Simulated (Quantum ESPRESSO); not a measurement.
# SrC2 (I4/mmm) in Quantum ESPRESSO: further runs

One crystal, SrC2, is run at these levels: LDA; tasks: single point, equation of state.

Program: Quantum ESPRESSO 7.5. These are calculated values, not measurements. Logs are shortened: lines on timing, memory, paths and dates and some standing lists are left out, and cuts for length are marked.

**1. Starting point**

The structure is tetragonal, space group I4/mmm (No. 139). The conventional cell has a = 4.114 Å, b = 4.114 Å, c = 6.766 Å, α = 90.00°, β = 90.00°, γ = 90.00°. Sr (site symmetry 4/mmm) is surrounded by 10 C at 2.79 to 2.97 Å. Around C (site symmetry 4mm) lie 1 C at 1.19 Å.

**2. Single point, LDA, 17.94 Å³/atom**

pw.in reads:

```
&CONTROL
  calculation = 'scf'
  prefix = 'pwscf'
  outdir = './tmp'
  pseudo_dir = './pseudo'
  tprnfor = .true.
  tstress = .true.
  disk_io = 'nowf'
/
&SYSTEM
  ibrav = 0
  nat = 3
  ntyp = 2
  ecutwfc = 45
  ecutrho = 360
  nbnd = 15
  occupations = 'smearing'
  smearing = 'fd'
  degauss = 0.00367493
/
&ELECTRONS
  conv_thr = 6d-10
  electron_maxstep = 120
  mixing_beta = 0.5
/
ATOMIC_SPECIES
Sr    87.6200 sr_lda_v1.uspp.F.UPF
C     12.0110 c_lda_v1.2.uspp.F.UPF
CELL_PARAMETERS angstrom
  -2.0151555635    2.0151555635    3.3139398058
   2.0151555635   -2.0151555635    3.3139398058
   2.0151555635    2.0151555635   -3.3139398058
ATOMIC_POSITIONS crystal
Sr     0.0000000000    0.0000000000    0.0000000000
C      0.5880000000    0.5880000000    0.0000000000
C      0.4120000000    0.4120000000    0.0000000000
K_POINTS automatic
9 9 9 0 0 0
```

Potentials or basis: GBRV 1.5 LDA.

The run is started by

```sh
> OMP_NUM_THREADS=1 mpirun -n 2 pw.x -nk 2 -in pw.in > pw.out
```

pw.out:

```text
This program is part of the open-source Quantum ESPRESSO suite
     for quantum simulation of materials; please cite
[... 6 lines left out ...]
     using ibrav=0 with symmetry is DISCOURAGED, use correct ibrav instead

     K-points division:     npool     =       2
     Subspace diagonalization in iterative solution of the eigenvalue problem:
     a serial algorithm will be used

     G-vector sticks info
     --------------------
     sticks:   dense  smooth     PW     G-vecs:    dense   smooth      PW
     Sum        1925     961    295                41841    14807    2583

     Using Slab Decomposition

     bravais-lattice index     =            0
     lattice parameter (alat)  =       8.2596  a.u.
     unit-cell volume          =     363.2607 (a.u.)^3
     number of atoms/cell      =            3
     number of atomic types    =            2
     number of electrons       =        18.00
     number of Kohn-Sham states=           15
     kinetic-energy cutoff     =      45.0000  Ry
     charge density cutoff     =     360.0000  Ry
     scf convergence threshold =      6.0E-10
     mixing beta               =       0.5000
     number of iterations used =            8  plain     mixing
     Exchange-correlation= SLA  PZ   NOGX NOGC
                           (   1   1   0   0   0   0   0)

     celldm(1)=   8.259617  celldm(2)=   0.000000  celldm(3)=   0.000000
     celldm(4)=   0.000000  celldm(5)=   0.000000  celldm(6)=   0.000000

     crystal axes: (cart. coord. in units of alat)
               a(1) = (  -0.461049   0.461049   0.758200 )
               a(2) = (   0.461049  -0.461049   0.758200 )
               a(3) = (   0.461049   0.461049  -0.758200 )

     reciprocal axes: (cart. coord. in units 2 pi/alat)
               b(1) = (  0.000000  1.084482  0.659457 )
               b(2) = (  1.084482  0.000000  0.659457 )
               b(3) = (  1.084482  1.084482  0.000000 )

     PseudoPot. # 1 for Sr read from file:
     sr_lda_v1.uspp.F.UPF
     Pseudo is Ultrasoft + core correction, Zval = 10.0
     Generated by new atomic code, or converted to UPF format
     Using radial grid of  883 points,  6 beta functions with:
                l(1) =   0
                l(2) =   0
                l(3) =   1
                l(4) =   1
                l(5) =   2
                l(6) =   2
     Q(r) pseudized with  6 coefficients,  rinner =    1.400   1.400   1.400
                                                       1.400   1.400

     PseudoPot. # 2 for C  read from file:
     c_lda_v1.2.uspp.F.UPF
     Pseudo is Ultrasoft + core correction, Zval =  4.0
     Generated by new atomic code, or converted to UPF format
     Using radial grid of  721 points,  4 beta functions with:
                l(1) =   0
                l(2) =   0
                l(3) =   1
                l(4) =   1
     Q(r) pseudized with  8 coefficients,  rinner =    1.100   1.100   1.100

     atomic species   valence    mass     pseudopotential
     Sr               10.00    87.62000     Sr( 1.00)
     C                 4.00    12.01100     C ( 1.00)

     16 Sym. Ops., with inversion, found

   Cartesian axes

     site n.     atom                  positions (alat units)
         1        Sr     tau(   1) = (   0.0000000   0.0000000   0.0000000  )
         2        C      tau(   2) = (   0.0000000   0.0000000   0.8916428  )
         3        C      tau(   3) = (  -0.0000000  -0.0000000   0.6247565  )

     number of k points=    75  Fermi-Dirac smearing, width (Ry)=  0.0037
                       cart. coord. in units 2pi/alat
        k(    1) = (   0.0000000   0.0000000   0.0000000), wk =   0.0027435
        k(    2) = (   0.1204980   0.1204980   0.0000000), wk =   0.0109739
        k(    3) = (   0.2409961   0.2409961   0.0000000), wk =   0.0109739
        k(    4) = (   0.3614941   0.3614941   0.0000000), wk =   0.0109739
        k(    5) = (   0.4819921   0.4819921   0.0000000), wk =   0.0109739
        k(    6) = (   0.1204980   0.0000000   0.0732730), wk =   0.0219479
[... 67 lines left out ...]
        k(   74) = (  -0.0000000  -0.0000000   0.5861839), wk =   0.0054870
        k(   75) = (   0.0000000   0.9639842   0.0000000), wk =   0.0109739

     Dense  grid:    41841 G-vectors     FFT dimensions: (  50,  50,  50)

     Smooth grid:    14807 G-vectors     FFT dimensions: (  36,  36,  36)

     Initial potential from superposition of free atoms

     starting charge      17.9729, renormalised to      18.0000

     negative rho (up, down):  6.329E-02 0.000E+00
     Starting wfcs are   21 randomized atomic wfcs

     Self-consistent Calculation

     iteration #  1     ecut=    45.00 Ry     beta= 0.50
     Davidson diagonalization with overlap
     ethr =  1.00E-02,  avg # of iterations =  2.5

     negative rho (up, down):  6.383E-02 0.000E+00

     total energy              =     -92.99611062 Ry
     estimated scf accuracy    <       0.93472438 Ry

     iteration #  2     ecut=    45.00 Ry     beta= 0.50
     Davidson diagonalization with overlap
     ethr =  5.19E-03,  avg # of iterations =  2.1
[... 60 lines left out ...]
     iteration #  9     ecut=    45.00 Ry     beta= 0.50
     Davidson diagonalization with overlap
     ethr =  9.43E-12,  avg # of iterations =  3.0

     negative rho (up, down):  6.587E-02 0.000E+00

     End of self-consistent calculation

          k = 0.0000 0.0000 0.0000 (  1865 PWs)   bands (ev):

   -27.8581  -9.8837  -9.8837  -9.7613  -7.7837   2.6607   3.2580   3.7770
     3.7770   8.7145   8.7145   9.5015  10.5303  11.8108  14.7987

          k = 0.1205 0.1205 0.0000 (  1855 PWs)   bands (ev):

   -27.8540  -9.9923  -9.9060  -9.7709  -7.6333   2.5456   3.1478   3.6468
     3.7077   8.3513   9.2279   9.9577  10.9213  12.3684  14.7498
[... 198 lines left out ...]
   -27.8356 -10.3209  -9.9325  -9.8782  -7.2583   1.6539   2.7488   3.0689
     4.7979  10.1774  10.5967  11.2346  12.7642  12.8739  13.4267

          k =-0.8435-0.2410-0.2198 (  1853 PWs)   bands (ev):

   -27.8356 -10.1884 -10.0256  -9.8861  -7.3520   1.7188   2.8655   3.1683
     4.8658   9.9485  10.4095  10.8605  12.1955  12.9634  14.3030

          k =-0.0000 0.4820-0.1465 (  1834 PWs)   bands (ev):

   -27.8375 -10.4155  -9.8681  -9.8398  -7.1546   1.7362   2.6625   2.9996
     4.3369   9.5254  10.4587  11.7869  12.7111  13.7358  13.8062

          k = 0.1205 0.6025-0.1465 (  1848 PWs)   bands (ev):

   -27.8337 -10.3912  -9.9101  -9.8724  -7.1915   1.8036   2.6026   2.9836
     4.5379   9.3983  11.2277  11.8091  12.5402  13.6722  13.9111

          k =-0.8435-0.3615-0.1465 (  1858 PWs)   bands (ev):
[... 16 lines left out ...]
   -27.8300 -10.3014  -9.9891  -9.8770  -7.3296   2.2274   2.6379   3.0437
     4.4074   8.2078  11.5814  12.1105  13.2346  13.3183  14.4113

          k =-0.7230-0.3615-0.0733 (  1855 PWs)   bands (ev):

   -27.8276 -10.1565 -10.1214  -9.8897  -7.4207   2.2777   2.9278   2.9326
     4.5098   8.0669  11.3072  11.9412  12.7601  14.3406  14.3949

          k =-0.0000 0.2410-0.0000 (  1842 PWs)   bands (ev):

   -27.8505 -10.1274  -9.8726  -9.7821  -7.5030   2.4311   3.0191   3.4426
     3.7465   8.6995   9.0877  10.3746  11.4350  12.7524  14.6957

          k = 0.1205 0.3615-0.0000 (  1833 PWs)   bands (ev):

   -27.8420 -10.2784  -9.8981  -9.8108  -7.3215   2.2217   2.7855   3.2618
     3.8785   8.1864  10.3328  11.4475  12.1155  13.8347  13.8482

          k = 0.2410 0.4820-0.0000 (  1858 PWs)   bands (ev):
[... 36 lines left out ...]
   -27.8357 -10.3336  -9.9173  -9.8956  -7.2415   1.7609   2.6223   3.0614
     4.7281  10.1973  10.8981  11.9253  12.4826  12.8340  13.2323

          k =-0.9640-0.2410-0.1465 (  1855 PWs)   bands (ev):

   -27.8371 -10.1748  -9.9694  -9.9350  -7.3938   1.7807   2.8944   3.2067
     4.8609   9.4547  11.0877  11.6598  12.1569  12.9146  13.6812

          k =-0.0000 0.6025-0.0733 (  1859 PWs)   bands (ev):

   -27.8348 -10.4089  -9.8923  -9.8782  -7.1509   1.9514   2.4026   2.9706
     4.4151   9.9528  10.9944  11.2744  13.1192  13.7158  13.8870

          k = 0.1205 0.7230-0.0733 (  1855 PWs)   bands (ev):

   -27.8337 -10.2966  -9.9425  -9.9277  -7.2718   1.9861   2.5573   3.0470
     4.6366   9.9899  10.3819  12.1221  12.9193  13.0000  13.7766

          k =-0.8435-0.2410-0.0733 (  1857 PWs)   bands (ev):
[... 31 lines left out ...]
   -27.8371 -10.1720  -9.9848  -9.9223  -7.4164   1.8670   2.8726   3.2259
     4.8233   9.1714  11.6568  12.2757  12.4727  12.8385  13.0974

          k =-0.9640-0.1205-0.0733 (  1857 PWs)   bands (ev):

   -27.8384 -10.0513  -9.9910  -9.9755  -7.5264   1.8308   3.1447   3.3295
     4.8927   8.7072  11.6512  11.9739  12.2928  13.0014  13.0724

          k =-0.0000 0.7230-0.0000 (  1866 PWs)   bands (ev):

   -27.8346 -10.3158  -9.9509  -9.8996  -7.2508   2.0485   2.4242   3.0572
     4.6125  10.1773  10.7198  11.7689  13.0920  13.2094  13.4528

          k = 0.1205 0.8435-0.0000 (  1859 PWs)   bands (ev):

   -27.8356 -10.1518  -9.9882  -9.9670  -7.4021   1.9474   2.8191   3.1838
     4.7749   9.3749  10.9096  12.1555  12.4056  13.5247  13.5431

          k =-0.0000-0.0000 0.5862 (  1838 PWs)   bands (ev):

   -27.8405 -10.0368  -9.9483  -9.9483  -7.6512   1.7880   3.4584   3.4584
     4.9411   8.1908  11.2408  12.4548  12.4551  12.4856  13.8134

          k = 0.0000 0.9640 0.0000 (  1858 PWs)   bands (ev):

   -27.8390 -10.0305 -10.0151  -9.9430  -7.5832   1.8397   3.2666   3.3851
     4.9001   8.4265  11.5084  12.4761  12.6936  12.7305  13.2259

     the Fermi energy is     5.8689 ev

!    total energy              =     -93.21191390 Ry
     estimated scf accuracy    <          2.6E-10 Ry
     smearing contrib. (-TS)   =      -0.00000000 Ry
     internal energy E=F+TS    =     -93.21191390 Ry

     The total energy is F=E-TS. E is the sum of the following terms:
     one-electron contribution =     -18.19209668 Ry
     hartree contribution      =      15.84483680 Ry
     xc contribution           =     -25.37862464 Ry
     ewald contribution        =     -65.48602938 Ry

     convergence has been achieved in   9 iterations

     negative rho (up, down):  6.587E-02 0.000E+00

     Forces acting on atoms (cartesian axes, Ry/au):

     atom    1 type  1   force =     0.00000000    0.00000000    0.00000000
     atom    2 type  2   force =     0.00000000    0.00000000    0.35563700
     atom    3 type  2   force =    -0.00000000   -0.00000000   -0.35563700

     Total force =     0.502947     Total SCF correction =     0.000019

     Computing stress (Cartesian axis) and pressure

     negative rho (up, down):  6.587E-02 0.000E+00
          total   stress  (Ry/bohr**3)                   (kbar)     P=       90.95
  -0.00011749   0.00000000  -0.00000000          -17.28        0.00       -0.00
  -0.00000000  -0.00011749   0.00000000           -0.00      -17.28        0.00
   0.00000000  -0.00000000   0.00208977            0.00       -0.00      307.42

=------------------------------------------------------------------------------=
   JOB DONE.
=------------------------------------------------------------------------------=
```

Wall time 23 s (2 MPI ranks of Intel Xeon Platinum 8259CL at 2.50GHz (Skylake/Cascade Lake), shared host); peak memory 0.3 GiB.

Results:

```
Free energy            : -1268.2127 eV
Pressure               : 9.1 GPa
Largest force          : 9.144 eV/Å
Band gap on the k mesh : 1.73 eV, indirect (least direct gap 2.55 eV)
```

Caveat: an odd mesh through Γ misses points on the zone boundary, where band edges often lie; forces of over 1 eV/Å show positions far from the minimum, so gaps and moduli don't describe the material at rest.

**3. Single point, LDA, 18.32 Å³/atom**

Edit pw.in of step 2 so:

```diff
@@ -29,5 +29,5 @@
 CELL_PARAMETERS angstrom
-  -2.0151555635    2.0151555635    3.3139398058
-   2.0151555635   -2.0151555635    3.3139398058
-   2.0151555635    2.0151555635   -3.3139398058
+  -2.0293472675    2.0293472675    3.3372781790
+   2.0293472675   -2.0293472675    3.3372781790
+   2.0293472675    2.0293472675   -3.3372781790
 ATOMIC_POSITIONS crystal
```

Potentials or basis: GBRV 1.5 LDA.

The run is started by

```sh
> OMP_NUM_THREADS=1 mpirun -n 2 pw.x -nk 2 -in pw.in > pw.out
```

Wall time 23 s (2 MPI ranks of Intel Xeon Platinum 8259CL at 2.50GHz (Skylake/Cascade Lake), shared host); peak memory 0.32 GiB.

Results (log left out):

| Item | Value |
| --- | --- |
| Free energy | -1268.2701 eV |
| Pressure | 6.8 GPa |
| Largest force | 8.159 eV/Å |
| Band gap on the k mesh | 1.77 eV, indirect (least direct gap 2.57 eV) |

Caveat: an odd mesh through Γ misses points on the zone boundary, where band edges often lie; forces of over 1 eV/Å show positions far from the minimum, so gaps and moduli don't describe the material at rest.

**4. Single point, LDA, 18.71 Å³/atom**

Edit pw.in of step 3 so:

```diff
@@ -29,5 +29,5 @@
 CELL_PARAMETERS angstrom
-  -2.0293472675    2.0293472675    3.3372781790
-   2.0293472675   -2.0293472675    3.3372781790
-   2.0293472675    2.0293472675   -3.3372781790
+  -2.0433432082    2.0433432082    3.3602946179
+   2.0433432082   -2.0433432082    3.3602946179
+   2.0433432082    2.0433432082   -3.3602946179
 ATOMIC_POSITIONS crystal
```

The run is started by

```sh
> OMP_NUM_THREADS=1 mpirun -n 2 pw.x -nk 2 -in pw.in > pw.out
```

Wall time 24 s (2 MPI ranks of Intel Xeon Platinum 8259CL at 2.50GHz (Skylake/Cascade Lake), shared host); peak memory 0.32 GiB.

The run converged. Its results:

| Property | Result |
| --- | --- |
| Free energy | -1268.3117 eV |
| Pressure | 4.7 GPa |
| Largest force | 7.232 eV/Å |
| Band gap on the k mesh | 1.80 eV, indirect (least direct gap 2.58 eV) |

Caveat: an odd mesh through Γ misses points on the zone boundary, where band edges often lie; forces of over 1 eV/Å show positions far from the minimum, so gaps and moduli don't describe the material at rest.

**5. Single point, LDA, 19.09 Å³/atom**

Edit pw.in of step 4 so:

```diff
@@ -29,5 +29,5 @@
 CELL_PARAMETERS angstrom
-  -2.0433432082    2.0433432082    3.3602946179
-   2.0433432082   -2.0433432082    3.3602946179
-   2.0433432082    2.0433432082   -3.3602946179
+  -2.0571500000    2.0571500000    3.3830000000
+   2.0571500000   -2.0571500000    3.3830000000
+   2.0571500000    2.0571500000   -3.3830000000
 ATOMIC_POSITIONS crystal
```

The run is started by

```sh
> OMP_NUM_THREADS=1 mpirun -n 2 pw.x -nk 2 -in pw.in > pw.out
```

Run time: 24 s. Hardware: 2 MPI ranks of Intel Xeon Platinum 8259CL at 2.50GHz (Skylake/Cascade Lake), shared host; peak memory 0.32 GiB.

Results (log left out):

```yaml
Free_energy: -1268.3391 eV
Pressure: 2.8 GPa
Largest_force: 6.358 eV/Å
Band_gap_on_the_k_mesh: 1.83 eV, indirect (least direct gap 2.60 eV)
```

Caveat: an odd mesh through Γ misses points on the zone boundary, where band edges often lie; forces of over 1 eV/Å show positions far from the minimum, so gaps and moduli don't describe the material at rest.

**6. Single point, LDA, 19.47 Å³/atom**

Edit pw.in of step 5 so:

```diff
@@ -29,5 +29,5 @@
 CELL_PARAMETERS angstrom
-  -2.0571500000    2.0571500000    3.3830000000
-   2.0571500000   -2.0571500000    3.3830000000
-   2.0571500000    2.0571500000   -3.3830000000
+  -2.0707739070    2.0707739070    3.4054046264
+   2.0707739070   -2.0707739070    3.4054046264
+   2.0707739070    2.0707739070   -3.4054046264
 ATOMIC_POSITIONS crystal
```

Potentials or basis: GBRV 1.5 LDA.

The run is started by

```sh
> OMP_NUM_THREADS=1 mpirun -n 2 pw.x -nk 2 -in pw.in > pw.out
```

Wall time 28 s (2 MPI ranks of Intel Xeon Platinum 8259CL at 2.50GHz (Skylake/Cascade Lake), shared host); peak memory 0.32 GiB.

The run converged. Its results:

```
Free energy            : -1268.3535 eV
Pressure               : 1.1 GPa
Largest force          : 5.533 eV/Å
Band gap on the k mesh : 1.86 eV, indirect (least direct gap 2.61 eV)
```

Caveat: an odd mesh through Γ misses points on the zone boundary, where band edges often lie; forces of over 1 eV/Å show positions far from the minimum, so gaps and moduli don't describe the material at rest.

**7. Single point, LDA, 19.85 Å³/atom**

Edit pw.in of step 6 so:

```diff
@@ -29,5 +29,5 @@
 CELL_PARAMETERS angstrom
-  -2.0707739070    2.0707739070    3.4054046264
-   2.0707739070   -2.0707739070    3.4054046264
-   2.0707739070    2.0707739070   -3.4054046264
+  -2.0842208676    2.0842208676    3.4275182631
+   2.0842208676   -2.0842208676    3.4275182631
+   2.0842208676    2.0842208676   -3.4275182631
 ATOMIC_POSITIONS crystal
```

The run is started by

```sh
> OMP_NUM_THREADS=1 mpirun -n 2 pw.x -nk 2 -in pw.in > pw.out
```

It took 29 s on 2 MPI ranks of Intel Xeon Platinum 8259CL at 2.50GHz (Skylake/Cascade Lake), shared host; peak memory 0.32 GiB.

The run converged. Its results:

| Item | Value |
| --- | --- |
| Free energy | -1268.3561 eV |
| Pressure | -0.5 GPa |
| Largest force | 4.755 eV/Å |
| Band gap on the k mesh | 1.88 eV, indirect (least direct gap 2.62 eV) |

Caveat: an odd mesh through Γ misses points on the zone boundary, where band edges often lie; forces of over 1 eV/Å show positions far from the minimum, so gaps and moduli don't describe the material at rest.

**8. Single point, LDA, 20.23 Å³/atom**

Edit pw.in of step 7 so:

```diff
@@ -29,5 +29,5 @@
 CELL_PARAMETERS angstrom
-  -2.0842208676    2.0842208676    3.4275182631
-   2.0842208676   -2.0842208676    3.4275182631
-   2.0842208676    2.0842208676   -3.4275182631
+  -2.0974965176    2.0974965176    3.4493501783
+   2.0974965176   -2.0974965176    3.4493501783
+   2.0974965176    2.0974965176   -3.4493501783
 ATOMIC_POSITIONS crystal
```

The run is started by

```sh
> OMP_NUM_THREADS=1 mpirun -n 2 pw.x -nk 2 -in pw.in > pw.out
```

It took 27 s on 2 MPI ranks of Intel Xeon Platinum 8259CL at 2.50GHz (Skylake/Cascade Lake), shared host; peak memory 0.34 GiB.

It converged, with:

```
Free energy            : -1268.3480 eV
Pressure               : -1.9 GPa
Largest force          : 4.020 eV/Å
Band gap on the k mesh : 1.91 eV, indirect (least direct gap 2.63 eV)
```

Caveat: an odd mesh through Γ misses points on the zone boundary, where band edges often lie; forces of over 1 eV/Å show positions far from the minimum, so gaps and moduli don't describe the material at rest.

**9. Equation of state, LDA**

Potentials or basis: GBRV 1.5 LDA.

This step only gathers the single runs of the series.

Results:

| Property | Result |
| --- | --- |
| Equilibrium volume | 19.75 Å³/atom |
| Bulk modulus at fixed shape and positions | 80 GPa |
| Pressure derivative of the bulk modulus | 3.9 |

Energy against volume, from the lowest point:
| volume (Å³/atom) | energy (meV/atom) |
| --- | --- |
| 17.943 | 47.82 |
| 18.325 | 28.70 |
| 18.707 | 14.80 |
| 19.089 | 5.68 |
| 19.470 | 0.87 |
| 19.852 | 0.00 |
| 20.234 | 2.70 |

Caveat: the cell was scaled at fixed shape and fractional positions, which overstates the stiffness of a crystal with free parameters, most of all of layers and chains.

**10. For comparison**

An earlier run on the cell as given: functional PBE; potentials or basis SSSP 1.3 efficiency PBE; cutoff 748 eV; density cutoff 5987 eV; k mesh 9 × 9 × 9; occupations fermi-dirac, width 0.05 eV; no spin polarisation.

* Pressure: 13.9 GPa
* Largest force: 9.402 eV/Å
* Band gap on the k mesh: 1.88 eV, indirect (least direct gap 2.68 eV)
